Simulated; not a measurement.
## LaTiO₃: input and output

Input file of the program:

```yaml
crystal:
  lattice:
    - [3.941517, 0.0, 0.0]
    - [0.0, 3.941517, 0.0]
    - [0.0, 0.0, 3.941517]
  atoms:
    - { symbol: O, position: [0.5, 0.5, 0.0] }
    - { symbol: O, position: [0.0, 0.5, 0.5] }
    - { symbol: O, position: [0.5, 0.0, 0.5] }
    - { symbol: Ti, position: [0.5, 0.5, 0.5] }
    - { symbol: La, position: [0.0, 0.0, 0.0] }
  symmetry: { tolerance: 0.0003 }
kpoints:
  mp_grid: { grid: [9, 9, 9], shift: [0, 0, 0] }
  band_path:
    path:
      - [0.0, 0.0, 0.0]
      - [0.0, 0.5, 0.0]
      - [0.5, 0.5, 0.0]
      - [0.0, 0.0, 0.0]
      - [0.5, 0.5, 0.5]
      - [0.0, 0.5, 0.0]
      - [0.5, 0.5, 0.5]
      - [0.5, 0.5, 0.0]
    npoints: 8
magnetization:
  spin_polarized: false
scf:
  occupations: { method: fermi_dirac }
  lower_state_search: "off"
  max_iter: 200
hamiltonian:
  pseudopotentials: { kind: paw }
  xc: pbe
basis:
  ecutwfc: 420
  fft_grid_basis: typed
output:
  forces: true
  stress: true
  eigenvalues: true
  bader: true
  populations: true
  elf: true
  write_potential: true
  volumetric_format: npy
  dos:
    e_range: [-12, 8]
    de: 0.05
    projected: { site_lists: { La: [La], O: [O], Ti: [Ti] } }
checkpoint:
  read: saved_state
```

The saved state is an earlier solution for the same cell, perhaps on another mesh. 

Excerpt of what it printed:

```
Free energy (F): -10460.5366 eV
Harris-Foulkes:  -10460.5366 eV  (|F-HF|=3.46e-8)
Internal energy: -10460.4603 eV  (E = F + TS)
E sigma→0 (E₀):  -10460.4984 eV
Entropy (-TS):   -0.0763 eV (-15.252 meV/atom)
Fermi energy:    15.1701 eV
--- Per-component energies (eV) ---
  E_band       = -100.4591
  E_kinetic    = 993.1601
  E_local      = -2065.6508  (includes V_loc(G=0)·N_el)
  E_nonlocal   = 248.0032
  E_hartree    = 811.0551
  E_xc         = -460.7422
  E_vxc        = -555.6172  (∫ρ·V_xc dr)
  E_paw        = -6939.4761  (= ΣΔE_a)
  E_vpaw       = -342.4626  (= ΣTr[D̂ρ^β])
  E_aug_tail   = 0.0075  (compensation charges beyond the density's cutoff)
  E_ewald      = -3046.8170
  E_smearing   = -0.0763  (= −TS)
--- Stress (GPa, compression-positive) ---
        1.9152       0.0000       0.0000
        0.0000       1.9152       0.0000
        0.0000       0.0000       1.9152
  P = ⅓ Tr σ = 1.9152 GPa (19.152 kbar)
```

Absolute energies hang on the potentials; compare differences alone.

Origin: a database entry at a rescaled volume. Caveats: many states at the Fermi level without spin polarisation, so a magnetic state may lie lower; f levels without a U or exact exchange are poorly placed.

The run behind this (5 atoms in its input) took 34 s on one thread (processor not recorded). The program was a development build.
